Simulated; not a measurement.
Al2O3:

```
CELL_PARAMETERS angstrom
1.50084 0.86651 5.76671
-1.50084 0.86651 5.76671
0.00000 -1.73302 5.76671
ATOMIC_POSITIONS crystal
Al 0.30997 0.29926 0.30500
Al 0.81284 0.79465 0.81420
O 0.18672 0.19547 0.19193
O 0.42461 0.41543 0.41805
O 0.96979 0.96083 0.98729
```

The cell comes from a database or a generator and needn't be the stable form of this composition.

The cell isn't the ideal one: atoms moved at random, drawn with an rms of 0.05 Å.

Below is the output of the program for this cell. Logs are shortened: lines on timing, memory, paths and dates and some standing lists are left out, and cuts for length are marked.

```text
Warning: RAYON_NUM_THREADS=2 ignored (pool sized by the plan → 2); use --threads N
basis.fft_grid_basis auto: the FFT boxes are laid along the combinations [[1, 0, -1], [0, 1, -1], [0, 0, 1]] of the cell's own vectors, 3.002, 3.002 and 6.021 Å long. The dense box has 24×24×45 points. Along the cell's own vectors, as sized, it would have 45×45×45, 3.52 times as many. basis.fft_grid_basis: typed keeps the cell's own vectors: state it where this run's energies or levels are differenced outside the engine with another run's, or held beside a run that keeps those vectors.
Engine: dft, x86_64-unknown-linux-gnu
Pseudopotentials: kind: paw
Pseudopotential: Al, paw, valence charge 3, recommended cutoff 420 eV (normal), Al.paw
Pseudopotential: O, paw, valence charge 6, recommended cutoff 420 eV (normal), O.paw
Functional definition: PBE
  parameter kappa = 0.804
  parameter beta = 0.06672455060314922
  exchange = pbe_x(kappa = kappa, mu = beta*pi^2/3)
  correlation = pbe_c(beta = beta)
Crystal: 5 atoms, lattice volume = 44.998 Å³
Basis set: ecut = 420 eV, 841 PW (Γ), FFT grids on a1−a3, a2−a3, a3, exchange–correlation on 48×48×90 points (8 copies of the dense FFT grid, shifted against one another)
Bands: 17, of which v1, the nominal top of the filled ones, is band 12 counted from 1 (11 counted from 0)
Symmetry: 1 space group operations
Space group: P1 (ITA 1), of the structure as read, at distance tolerance 3.6e-5 Å
k-points: 504 of 1000 (time reversal used)
Non-local potential: Al, projectors of the file, l = 0: 2, l = 1: 2, l = 2: 1
Non-local potential: O, projectors of the file, l = 0: 2, l = 1: 2, l = 2: 1
PAW form: soft (Blöchl's): semilocal exchange-correlation on the pseudo side does not see the compensation charge
PAW one-centre angular grid: Al, 110 points (default); XC on 64 Gauss nodes
PAW one-centre angular grid: O, 110 points (default); XC on 64 Gauss nodes
Initial density: superposition of atomic densities (neutral atoms: chi_scale 0, normalization atom), corrected by the library's trained network
Initial wavefunctions: pseudopotential atomic-orbital guess
Functional: x = pbe(κ = 0.804, μ = 0.2195149727645171), c = pbe(β = 0.06672455060314922)
SCF iter   1: F=—  HF=-2784.241207 eV  |F-HF|=—  |Δ(HF+E_count)|=         —  Δρ=2.65e-3  dr2=4.99e-3  ethr=1.77e-3  ⟨swp⟩=5.8  Hψ=49342  notcnv=0
preconditioner: auto → none  [insulator: Δε(μ)=4.256 eV  Ē_g=16.771 eV  σ=0.050 eV  W_gap=1.00  n_scr=10 (ndim 8)  ℏωp=27.1 eV  f_vac=0.000  D(μ)=0.00/eV (n_scr^D=0)  ε∞_Penn≈3.6]
SCF iter   2: F=—  HF=-2784.240623 eV  |F-HF|=—  |Δ(HF+E_count)|=   5.84e-4  Δρ=1.01e-3  dr2=3.74e-4  ethr=2.08e-5  ⟨swp⟩=2.3  Hψ=18083  notcnv=0  defer=1
SCF iter   3: F=—  HF=-2784.240791 eV  |F-HF|=—  |Δ(HF+E_count)|=   1.67e-4  Δρ=3.86e-4  dr2=3.42e-5  ethr=1.56e-6  ⟨swp⟩=2.8  Hψ=12527  notcnv=0
automatic band count: iteration 3 solves 16 bands in place of 17: the levels show a gap, and the empty bands left out lie too high to hold charge; the band table lists the bands solved (type scf.n_extra_bands for more)
SCF iter   4: F=—  HF=-2784.240852 eV  |F-HF|=—  |Δ(HF+E_count)|=   6.20e-5  Δρ=7.89e-5  dr2=1.48e-6  ethr=1.43e-7  ⟨swp⟩=2.0  Hψ=12592  notcnv=0
iter 5 did not close the SCF: its close was put off for the readings that it lacked (scf_convergence_deferred on its scf_iter line)
SCF iter   5: F=-2784.240853 eV  HF=-2784.240853 eV  |F-HF|=1.53e-8  |Δ(HF+E_count)|=   5.44e-7  Δρ=1.70e-5  dr2=7.71e-8  ethr=6.16e-9  ⟨swp⟩=2.0  Hψ=12600  notcnv=0
SCF iter   6: F=-2784.240853 eV  HF=-2784.240853 eV  |F-HF|=2.53e-9  |Δ(HF+E_count)|=   3.65e-8  Δρ=4.57e-6  dr2=5.71e-9  ethr=3.21e-10  ⟨swp⟩=2.0  Hψ=28918  notcnv=0
SCF 1 converged in 6 iterations: F = -2784.240853 eV  dr2 = 5.71e-9
  greatest PAW one-centre occupation: 0.866 electrons in one spin orbital (limit 2), on the O atom at site 4 (counted from 0), in its partial waves of l = 0
SCF converged after 6 iterations
Free energy (F): -2784.240853 eV
Harris-Foulkes:  -2784.240853 eV  (|F-HF|=2.53e-9)
Internal energy: -2784.240853 eV  (E = F + TS)
E sigma→0 (E₀):  -2784.240853 eV
Fermi energy:    10.017970 eV
--- Per-component energies (eV) ---
  E_band       = 20.061360
  E_kinetic    = 590.960808
  E_local      = -1037.726302  (includes V_loc(G=0)·N_el)
  E_nonlocal   = 162.861054
  E_hartree    = 384.397013
  E_xc         = -306.301353
  E_vxc        = -347.797279  (∫ρ·V_xc dr)
  E_paw        = -1411.213596  (= ΣΔE_a)
  E_vpaw       = -117.037529  (= ΣTr[D̂ρ^β])
  E_aug_tail   = 0.007607  (compensation charges beyond the density's cutoff)
  E_ewald      = -1167.226083
  E_smearing   = -0.000000  (= −TS)
  E_closure    = -0.000000  (closes the sum)
  Σ components = -2784.240853   (vs F -2784.240853, Δ=0.00e0)
--- Forces (eV/Å), atoms counted from 1 ---
  atom   1  Al    -0.11794170    -0.88997550     0.44797974
  atom   2  Al    -0.26640518     0.18770013    -0.64044325
  atom   3  O      0.35659775    -0.13436050     1.20477223
  atom   4  O     -0.01014201    -0.17933170    -0.72761011
  atom   5  O      0.03789355     1.01596957    -0.28466731
  max |Σ_I F_I| component: 3.13e-5 eV/Å
--- Stress (GPa, compression-positive) ---
       13.237372      -0.011700       0.491322
       -0.011706       6.161241       0.111909
        0.491315       0.111933       6.496505
  P = ⅓ Tr σ = 8.6317 GPa (86.317 kbar)
--- Band table (eV; the first three rows and the last of 504) ---
  k-point 0: bands = ["-12.0551", "-10.3504", "-8.8960", "2.9575", "3.3594", "3.7403", "3.9057", "5.8344", "5.8836", "6.9241", "7.0045", "7.8885", "12.1239", "15.5390", "15.8387", "20.2705"]
  k-point 1: bands = ["-11.9557", "-10.2875", "-8.8583", "2.6577", "3.2635", "3.6798", "3.9477", "5.6678", "5.7450", "6.5700", "6.9967", "7.7638", "12.6898", "15.8140", "16.1457", "19.8762"]
  k-point 2: bands = ["-11.6801", "-10.1116", "-8.7712", "1.9801", "2.9662", "3.5285", "3.8645", "5.1326", "5.4674", "6.1801", "6.9692", "7.4525", "13.8119", "16.2006", "16.9053", "19.2594"]
  k-point 503: bands = ["-11.8336", "-10.8811", "-8.5208", "1.8568", "3.7265", "3.8936", "5.7547", "5.9182", "5.9350", "6.0273", "6.8849", "6.9551", "13.5440", "14.4007", "15.6304", "20.2401"]
```

Question: Write the input and the command behind it.

Answer: Single point with PBE, no spin polarisation. The files as run (others can give the same):

input.yaml
```yaml
crystal:
  lattice:
    - [1.500843248, 0.8665122532, 5.76671378]
    - [-1.500843248, 0.8665122532, 5.76671378]
    - [0.0, -1.7330245065, 5.76671378]
  atoms:
    - { symbol: Al, position: [0.30997, 0.299263, 0.305] }
    - { symbol: Al, position: [0.812842, 0.794649, 0.814198] }
    - { symbol: O, position: [0.186718, 0.19547, 0.191934] }
    - { symbol: O, position: [0.424611, 0.415435, 0.418051] }
    - { symbol: O, position: [0.969794, 0.960831, 0.987286] }
hamiltonian:
  xc: pbe
  pseudopotentials: { kind: paw }
kpoints:
  mp_grid: { grid: [10, 10, 10] }
scf:
  occupations: { method: fermi_dirac, width: 0.05 }
output:
  forces: true
  stress: true
  eigenvalues: true
```

Potentials or basis: built-in PAW.
Run with:
```sh
$ dft run input.yaml --threads 2 --pin off --max-ram 5120MiB --backend cpu --events-out ev --progress --plain --runs-dir out
```

Caveat: the pressure holds a Pulay correction of +0.8 GPa for the finite cutoff.

The PBE single point behind this (5 atoms in its input) took 12 s of wall time on 2 threads of Intel Xeon at 2.7 GHz, with a peak memory of 0.67 GiB. The host was shared, and the program was a development build.
